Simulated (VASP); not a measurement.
# CuAu3 (Pm-3m) in VASP: notebook

Runs on CuAu3. Level: PBE. Tasks: single point.

All numbers are computed with VASP 6.6.1; they aren't measurements. Logs are shortened: lines on timing, memory, paths and dates and some standing lists are left out, and cuts for length are marked.

### Step 1. The undisturbed crystal

The structure is cubic, space group Pm-3m (No. 221). The conventional cell has a = 3.980 Å, b = 3.980 Å, c = 3.980 Å, α = 90.00°, β = 90.00°, γ = 90.00°. Around Cu (site symmetry m-3m) lie 12 Au at 2.81 Å. Around Au (site symmetry 4/mmm) lie 4 Cu at 2.81 Å and 8 Au at 2.81 Å.

### Step 2. Single point, PBE (strained and moved within the space group)

INCAR reads:

```
  PREC = Accurate
  ENCUT = 520
  EDIFF = 1E-7
  ISMEAR = 0
  SIGMA = 0.1
  LREAL = False
  LASPH = True
  NELM = 100
  ALGO = Fast
  ISIF = 2
  LWAVE = False
  LCHARG = True
  GGA = PE
  LELF = True
  LVHAR = True
  NBANDS = 30
```

KPOINTS reads:

```
regular mesh
0
Gamma
  10 10 10
```

POSCAR reads:

```
CuAu3
1.0
    3.8237452000      0.0000000000      0.0000000000
    0.0000000000      3.8237452000      0.0000000000
    0.0000000000      0.0000000000      3.8237452000
Cu Au
1 3
Direct
    0.0000000000      0.0000000000      0.0000000000
    0.0000000000      0.5000000000      0.5000000000
    0.5000000000      0.0000000000      0.5000000000
    0.5000000000      0.5000000000      0.0000000000
```

Potentials or basis: VASP PAW PBE potentials, release 64 (Cu, Au).

The run is started by

```console
$ cat potpaw_PBE.64/Cu/POTCAR potpaw_PBE.64/Au/POTCAR > POTCAR
$ mpirun -np 1 vasp_std > vasp.out
```

OUTCAR:

```text
PREC = Accurate
   ENCUT = 520
   EDIFF = 1E-7
   ISMEAR = 0
   LREAL = False
   LASPH = True
   NELM = 100
   ISIF = 2
   GGA = PE

 ion  position               nearest neighbor table
   1  0.000  0.000  0.000-   2 2.70   3 2.70   4 2.70   2 2.70   3 2.70   2 2.70   4 2.70   2 2.70
                             3 2.70   4 2.70   3 2.70   4 2.70
   2  0.000  0.500  0.500-   1 2.70   3 2.70   4 2.70   1 2.70   4 2.70   1 2.70   3 2.70   1 2.70
                             3 2.70   4 2.70   4 2.70   3 2.70
   3  0.500  0.000  0.500-   1 2.70   2 2.70   4 2.70   1 2.70   4 2.70   2 2.70   4 2.70   4 2.70
                             1 2.70   2 2.70   1 2.70   2 2.70
   4  0.500  0.500  0.000-   1 2.70   2 2.70   3 2.70   2 2.70   3 2.70   1 2.70   3 2.70   3 2.70
                             1 2.70   2 2.70   2 2.70   1 2.70

  LATTYP: Found a simple cubic cell.
 ALAT       =     3.8237452000

  Lattice vectors:

 A1 = (   3.8237452000,   0.0000000000,   0.0000000000)
 A2 = (   0.0000000000,   3.8237452000,   0.0000000000)
 A3 = (   0.0000000000,   0.0000000000,   3.8237452000)

Analysis of symmetry for initial positions (statically):
=====================================================================
 Subroutine PRICEL returns:
 Original cell was already a primitive cell.

 Routine SETGRP: Setting up the symmetry group for a
 simple cubic supercell.

 Subroutine GETGRP returns: Found 48 space group operations
 (whereof 48 operations were pure point group operations)
 out of a pool of 48 trial point group operations.

The static configuration has the point symmetry O_h .

Analysis of symmetry for dynamics (positions and initial velocities):
=====================================================================
 Subroutine PRICEL returns:
 Original cell was already a primitive cell.

 Routine SETGRP: Setting up the symmetry group for a
 simple cubic supercell.

 Subroutine GETGRP returns: Found 48 space group operations
 (whereof 48 operations were pure point group operations)
 out of a pool of 48 trial point group operations.

The dynamic configuration has the point symmetry O_h .

 Subroutine INISYM returns: Found 48 space group operations
 (whereof 48 operations are pure point group operations),
 and found     1 'primitive' translations

----------------------------------------------------------------------------------------

                                     Primitive cell

[... 95 lines left out ...]
   LREAL  =      F    real-space projection
   EDIFFG = 0.1E-05   stopping-criterion for IOM
   NSW    =      0    number of steps for IOM
   IBRION =     -1    ionic relax: 0-MD 1-quasi-New 2-CG
   NFREE  =      0    steps in history (QN), initial steepest desc. (CG)
   ISIF   =      2    stress and relaxation
   ISYM   =      2    0-nonsym 1-usesym 2-fastsym
   POTIM  = 0.5000    time-step for ionic-motion
   TEBEG  =    0.0;   TEEND  =   0.0 temperature during run
   PSTRESS=    0.0 pullay stress
   NELECT =      44.0000    total number of electrons
   NUPDOWN=      -1.0000    fix difference up-down
   EMIN   =  10.00;   EMAX   =-10.00  energy-range for DOS
   EFERMI =   0.00;   METHOD = LEGACY
   ISMEAR =     0;   SIGMA  =   0.10  broadening in eV -4-tet -1-fermi 0-gaus
   EFERMI_NEDOS =   21; number of points for ismear=-14 and -15
   IALGO  =     68    algorithm
   IMIX   =      4    mixing-type and parameters
     AMIX     =   0.40;   BMIX     =  1.00
     AMIX_MAG =   1.60;   BMIX_MAG =  1.00
  volume/ion in A,a.u.               =      13.98        94.32
  Fermi-wavevector in a.u.,A,eV,Ry     =   1.511484  2.856290 31.083635  2.284583
  Thomas-Fermi vector in A             =   2.621535
   LORBIT       =      0    0 simple, 1 ext, 2 COOP (PROOUT), +10 PAW based schemes
   GGA     = PE    functional components
   LHFCALC =     F    Hartree Fock is set to
   AEXX    =    0.0000 exact exchange contribution
   IVDW    =     0    specifies the selected vdW correction
   LEPSILON=     F    determine dielectric tensor
   LRPA    =     F    only Hartree local field effects (RPA)
 non-spin polarized calculation
 RMM-DIIS sequential band-by-band and
 Gauss-broadening in eV      SIGMA  =   0.10
  energy-cutoff  :      520.00
  volume of cell :       55.91
 maximum number of plane-waves:      1520
   NGX = 15   NGY = 15   NGZ = 15

 number of electron      43.9999945 magnetization

 Free energy of the ion-electron system (eV)
  ---------------------------------------------------
  ext. energy  EPLUGINS =         0.00000000
  ---------------------------------------------------
  free energy    TOTEN  =       -12.47340141 eV

  energy without entropy =      -12.46915412  energy(sigma->0) =      -12.47127776

 E-fermi :  11.3284     XC(G=0): -13.4313

 val. band max:       11.3132120572   @ k =   0.4000   0.4000   0.3000
 cond. band min:      11.3757367028   @ k =   0.5000   0.5000   0.1000
 fundamental gap:      0.0625246456
 Fermi energy:        11.3283973882

 k-point     1 :       0.0000    0.0000    0.0000
  band No.  band energies     occupation
      1       0.0376      2.00000
      2       2.4820      2.00000
      3       3.4785      2.00000
      4       3.4785      2.00000
      5       3.4785      2.00000
      6       3.6178      2.00000
[... 781 lines left out ...]
     29      22.3024      0.00000
     30      22.7572      0.00000

 [... further k-points ...]

------------------------ aborting loop because EDIFF is reached ----------------------------------------

  FORCE on cell =-STRESS in cart. coord.  units (eV):
  Direction    XX          YY          ZZ          XY          YZ          ZX
  --------------------------------------------------------------------------------------
  -------------------------------------------------------------------------------------
  Total       13.2505263     13.2505263     13.2505263     -0.0000000     -0.0000000      0.0000000
  in kB      379.7317187    379.7317187    379.7317187     -0.0000000     -0.0000000      0.0000000
  external PRESSURE =     379.7317187 kB  Pullay stress =       0.0000000 kB

 VOLUME and BASIS-vectors are now :
 -----------------------------------------------------------------------------
  energy-cutoff  :      520.00
  volume of cell :       55.91
      direct lattice vectors                 reciprocal lattice vectors
     3.823745200  0.000000000  0.000000000     0.261523702  0.000000000  0.000000000
     0.000000000  3.823745200  0.000000000     0.000000000  0.261523702  0.000000000
     0.000000000  0.000000000  3.823745200     0.000000000  0.000000000  0.261523702

 POSITION                                       TOTAL-FORCE (eV/Angst)
 -----------------------------------------------------------------------------------
      0.00000      0.00000      0.00000         0.000000      0.000000      0.000000
      0.00000      1.91187      1.91187         0.000000      0.000000      0.000000
      1.91187      0.00000      1.91187         0.000000      0.000000      0.000000
      1.91187      1.91187      0.00000         0.000000      0.000000      0.000000
 -----------------------------------------------------------------------------------
    total drift:                               -0.000000      0.000000      0.000000

  FREE ENERGIE OF THE ION-ELECTRON SYSTEM (eV)
  ---------------------------------------------------
  free  energy   TOTEN  =       -12.4734014084 eV

  energy  without entropy=      -12.4691541163  energy(sigma->0) =      -12.47127776
```

stdout:

```text
POSCAR found type information on POSCAR CuAu
 POSCAR found :  2 types and       4 ions
 scaLAPACK will be used
 LDA part: xc-table for (Slater+PW92), standard interpolation
 POSCAR, INCAR and KPOINTS ok, starting setup
 FFT: planning ... GRIDC
 FFT: planning ... GRID_SOFT
 FFT: planning ... GRID
 WAVECAR not read
 entering main loop
WARNING in EDDRMM: call to ZHEGV failed, returncode =   8  4     29
WARNING in EDDRMM: call to ZHEGV failed, returncode =   8  4     29
```

Wall time 54 s (1 thread of Intel Xeon 6975P-C (Granite Rapids), shared host); peak memory 0.21 GiB.

What came out:

```
Free energy            : -12.4734 eV
Pressure               : 38.0 GPa
Band gap on the k mesh : none (metal or under the smearing width)
```

Caveat: so large a pressure means that the cell lies far from this level's equilibrium, or that cutoff or potentials fall short. Spin-orbit coupling is left out, which matters for the levels of Au.

### Step 3. Single point, PBE (strained and moved within a subgroup)

INCAR reads:

```
  PREC = Accurate
  ENCUT = 520
  EDIFF = 1E-6
  ISMEAR = 0
  SIGMA = 0.1
  LREAL = F
  LASPH = T
  NELM = 100
  ALGO = Fast
  ISIF = 2
  LWAVE = F
  LCHARG = F
  GGA = PE
  NBANDS = 30
```

KPOINTS is that of step 2.

POSCAR reads:

```
CuAu3
1.0
    3.9503490000      0.0000000000      0.0000000000
    0.0000000000      3.8309490000      0.0000000000
    0.0000000000      0.0000000000      3.8309490000
Cu Au
1 3
Direct
    0.0000000000      0.0000000000      0.0000000000
    0.0000000000      0.5000000000      0.5000000000
    0.5355330041      0.0000000000      0.5000000000
    0.4644669959      0.5000000000      0.0000000000
```

Potentials or basis: VASP PAW PBE potentials, release 64 (Cu, Au).

The run is started by

```console
$ cat potpaw_PBE.64/Cu/POTCAR potpaw_PBE.64/Au/POTCAR > POTCAR
$ mpirun -np 1 vasp_std > vasp.out
```

Run time: 2 min. Hardware: 1 thread of Intel Xeon 6975P-C (Granite Rapids), shared host; peak memory 0.3 GiB.

The run converged. Its results:

| Item | Value |
| --- | --- |
| Free energy | -12.7146 eV |
| Pressure | 28.6 GPa |
| Largest force | 1.214 eV/Å |
| Band gap on the k mesh | none (metal or under the smearing width) |

Forces in eV/Å, atoms in the order of the input:
```
Cu   0.000  0.000  0.000
Au   0.000  0.000  0.000
Au  -1.214  0.000  0.000
Au   1.214  0.000  0.000
```

Stress tensor (GPa, compression positive):
```
27.47  0.00  0.00
 0.00 29.14  0.00
 0.00  0.00 29.14
```

Levels at points of the mesh, in eV from the Fermi level:
```csv
k point,band 18,band 19,band 20,band 21,band 22,band 23,band 24,band 25,band 26,band 27
"(0.00, 0.00, 0.00)",-1.63,-1.63,-1.59,-1.53,0.71,1.00,1.00,6.08,7.00,7.62
"(0.50, 0.00, 0.00)",-2.53,-2.20,-2.09,-1.54,-1.50,6.01,6.34,6.34,6.53,6.67
"(0.00, 0.50, 0.00)",-2.51,-2.37,-2.13,-1.61,-1.59,5.30,5.42,6.52,6.52,6.57
"(0.50, 0.50, 0.00)",-2.48,-2.44,-2.34,-0.87,-0.32,-0.04,0.03,8.80,9.40,9.95
"(0.00, 0.50, 0.50)",-2.44,-2.37,-2.37,-0.69,-0.06,0.15,0.15,8.79,9.00,9.00
"(0.50, 0.50, 0.50)",-1.84,-1.79,-1.74,-1.38,-1.38,-1.27,-1.23,3.39,3.51,3.51
```

Caveat: so large a pressure means that the cell lies far from this level's equilibrium, or that cutoff or potentials fall short; forces of over 1 eV/Å show positions far from the minimum, so gaps and moduli don't describe the material at rest. The run has no spin-orbit coupling, so splittings on Au are missing.
